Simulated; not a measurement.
**MnAu (Pm-3m): volume scaled by 1.18**

Method: DFT, PBE, all-electron PAW with datasets made for the crystal, scalar-relativistic.

Command: `dft run input.yaml --threads 1 --pin off --max-ram 3072MiB --backend cpu --events-out ev --progress --plain --runs-dir out`

```yaml
crystal:
  lattice:
    - [3.3897078986, 0.0, 0.0]
    - [0.0, 3.3897078986, 0.0]
    - [0.0, 0.0, 3.3897078986]
  atoms:
    - { symbol: Mn, position: [0.5, 0.5, 0.5], spin: 4.0 }
    - { symbol: Au, position: [0.0, 0.0, 0.0] }
magnetization:
  spin_polarized: true
kpoints:
  mp_grid: { grid: [9, 9, 9] }
scf:
  occupations: { method: fermi_dirac, width: 0.03 }
  lower_state_search: "off"
hamiltonian:
  xc: pbe
  pseudopotentials: { kind: all_electron, datasets: crystal }
output:
  forces: true
  stress: true
  eigenvalues: false
```

The program prints:

```
settings of this run that can trade accuracy for cost: output.eigenvalues: false. Do not mix this run's numbers with those of runs without the same settings; the input reference describes each key
hamiltonian.pseudopotentials.datasets: crystal makes datasets for this crystal and solves the spheres of its atoms anew in each pass: cutoff 260.0 eV, the density's 1040.0 eV; for an error of 0.50 meV an atom under PBE, 1.0 meV for the cell; an energy difference from a run of another recipe may be off by several times the error for the cell, under r2SCAN by more, where some 0.1 meV an atom stays a …
Engine: dft
Pseudopotentials: kind: all_electron
Pseudopotential: Mn, paw, valence charge 15, recommended cutoff 260 eV (normal), crystal/all_electron/pbe/scalar/gaussian/Mn, Koelling and Harmon's equation, gaussian nucleus
Pseudopotential: Au, paw, valence charge 19, recommended cutoff 260 eV (normal), crystal/all_electron/pbe/scalar/gaussian/Au, Koelling and Harmon's equation, gaussian nucleus
Functional definition: PBE
  parameter kappa = 0.804
  parameter beta = 0.06672455060314922
  exchange = pbe_x(kappa = kappa, mu = beta*pi^2/3)
  correlation = pbe_c(beta = beta)
Crystal: 2 atoms, lattice volume = 38.948 Å³
Basis set: ecut = 260 eV, 365 PW (Γ), exchange–correlation on 36×36×36 points (8 copies of the dense FFT grid, shifted against one another)
Bands: 23, of which v1, the nominal top of the filled ones, is band 17 counted from 1 (16 counted from 0)
Symmetry: 48 space group operations
Space group: Pm-3m (ITA 221), of the structure as read, at distance tolerance 3.4e-5 Å
Magnetic group: BNS 221.92 (UNI 1594), of the structure as read, at distance tolerance 3.4e-5 Å
k-points: 35 of 729
Non-local potential: Mn, projectors of the file, l = 0: 3, l = 1: 2, l = 2: 2
Non-local potential: Au, projectors of the file, l = 0: 3, l = 1: 2, l = 2: 2
PAW form: soft (Blöchl's): semilocal exchange-correlation on the pseudo side does not see the compensation charge
PAW one-centre angular grid: Mn, 590 points (default); XC on its mesh's 1939 points in the sphere
PAW one-centre angular grid: Au, 590 points (default); XC on its mesh's 1815 points in the sphere
Initial density: superposition of atomic densities (chi_scale 0.1, normalization cell, long waves kept (reshape's long-wave potential 0.00 eV rms))
Starting moments: Σ|m| = 4 μB on 1 of 2 sites
Initial wavefunctions: pseudopotential atomic-orbital guess
Functional: x = pbe(κ = 0.804, μ = 0.2195149727645171), c = pbe(β = 0.06672455060314922)
iter 1 solved again at ethr=1.00e-1 eV; its pass at ethr=1.00e-1 eV (dr2=9.63e1 eV) is discarded
[...]
Past the cutoffs: a stress includes 0.0008 GPa for waves and charges beyond them, in addition to the slope of what the spheres take
In the spheres:  the bands' charges fall short by 8.8e-7 e at most (sound up to 1e-3)
Fermi energy:    16.269913 eV
--- Per-component energies (eV) ---
  E_band       = -513.553397
  E_kinetic    = 296.552590
  E_local      = -2959.145772  (includes V_loc(G=0)·N_el)
  E_nonlocal   = -238.347116
  E_hartree    = 1494.548293
  E_xc         = -101.464264
  E_vxc        = -131.690508  (∫ρ·V_xc dr)
  E_paw        = -552351.989413  (= ΣΔE_a)
  E_vpaw       = -10079.515559  (= ΣTr[D̂ρ^β])
  E_ewald      = -4502.421876
  E_smearing   = -0.003444  (= −TS)
  E_closure    = 9609.501077  (closes the sum)
  Σ components = -548752.769924   (vs F -548752.769924, Δ=0.00e0)
  The terms above E_closure are by the made datasets' own strengths, without shells solved beside the bands.
--- Forces (eV/Å), atoms counted from 1 ---
  atom   1  Mn    -0.00000000     0.00000000    -0.00000000
  atom   2  Au    -0.00000000     0.00000000     0.00000000
  max |Σ_I F_I| component: 1.98e-29 eV/Å
--- Stress (GPa, compression-positive) ---
      -12.531063      -0.000000       0.000000
       -0.000000     -12.531063       0.000000
        0.000000       0.000000     -12.531063
  P = ⅓ Tr σ = -12.5311 GPa (-125.311 kbar)
settings of this run that can trade accuracy for cost: output.eigenvalues: false. Do not mix this run's numbers with those of runs without the same settings; the input reference describes each key
```

Site moments (μB): Mn1 4.17, Au2 0.04. Cell moment 4.26 μB.

The magnetic group in the log treats spin as a scalar label, without spin–orbit coupling.

The runs typed with the search for lower states off end where their start leads. Spin–orbit coupling is left out although heavy atoms are present. None of this fixes the real material's magnetic order: only patterns that fit the cell were computed, at zero temperature, with a functional that can overstate moments.

It took 12 s on 1 thread of Intel(R) Xeon(R) Platinum 8375C CPU @ 2.90GHz (Ice Lake) (shared host), peak memory 0.63 GiB.
